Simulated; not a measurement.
**Zn on a Ga site in GaN, calculated**

Computed with a plane-wave PAW code (scalar-relativistic, PAW set soft_2): PBE, collinear spin where a state has unpaired electrons to hold, 420 eV cutoff, k-mesh 2×2×2 shifted by half a step.

The relaxed host crystal (Kohn–Sham gap 1.71 eV over the whole zone):

```
Ga N
1.0
     3.21836    0.00000    0.00000
    -1.60918    2.78718    0.00000
     0.00000    0.00000    5.24311
Ga N
2 2
Direct
  0.66667 0.33333 0.49913
  0.33333 0.66667 0.99913
  0.66667 0.33333 0.87587
  0.33333 0.66667 0.37587
```

Supercell of 36 atoms, rows of the matrix [[2,1,1],[-1,1,1],[-1,-2,1]] times the cell vectors; Zn on a Ga site at (0.667, 0.333, 0.499) in fractions of the cell above. Atoms are relaxed at the host's cell; charged cells sit in a uniform background.

The defect was relaxed in the charges 0, -1. Distances from the Zn atom (Å), by shell of the perfect crystal:

| shell | perfect crystal | state A | state B |
| --- | --- | --- | --- |
| 4 N | 1.97 | 2.04 | 2.03 (2.01 to 2.04) |
| 12 Ga | 3.22 | 3.20 | 3.21 (3.19 to 3.23) |
| 1 N | 3.27 | 3.29 | 3.30 |

| state | moment of the cell (μB) | moment on Zn (μB) | gap of the cell on the mesh (eV) | carriers |
| --- | --- | --- | --- | --- |
| A | 0.00 | 0.00 | 2.88 | none in the bands |
| B | 1.00 | 0.04 | 0.00 | in a band of the host or near its edge |

On this mesh the host's own supercell has a gap of 3.09 eV.

Which state has which charge?

A has charge -1; B has charge 0.

At charge 0 a carrier lies in a band of the host or at its edge (levels aligned by the semicore states), so it isn't shown to be bound to the defect (semilocal functionals spread carriers too far and can miss a bound one), and no level is taken from that state.

No formation energy is given for the neutral state, since the neutral cell holds a carrier in a band.

No transition between neighbouring charges can be given. Lowest charge for a Fermi level at mid gap: -1, at the conduction band bottom: -1 (among the charges 0, -1). With the Fermi level at the valence band top the state -1 costs 2.61 eV, and 1.75 eV with the Fermi level at mid gap, which lies 0.86 eV above the valence band top; atoms are taken from and to the elements' standard states.

Caveats: semilocal functionals make gaps too small, which shifts levels too; small supercell, so energies and levels can be off by tenths of an eV; the atoms kept the symmetry of the start, so a distorted state could lie lower.

Cost: 6 of the runs behind this took 1.7 to 61 s of wall time each (median 12 s), on 8 threads of Arm Neoverse V2. Among them: PBE single point (36 atoms), 4.4 s; PBE cell relaxation (4 atoms), 5.9 s; PBE phonon run, 18 s; PBE relaxation (2 runs, 36 atoms), 26 to 61 s each. Launch command: `dft run input.yaml --threads 8 --pin off --max-ram 16384MiB --backend cpu --events-out ev --progress --plain --runs-dir out`. The times give a sense of scale, and aren't a controlled comparison. The machines were shared with other jobs. The program was a development build.
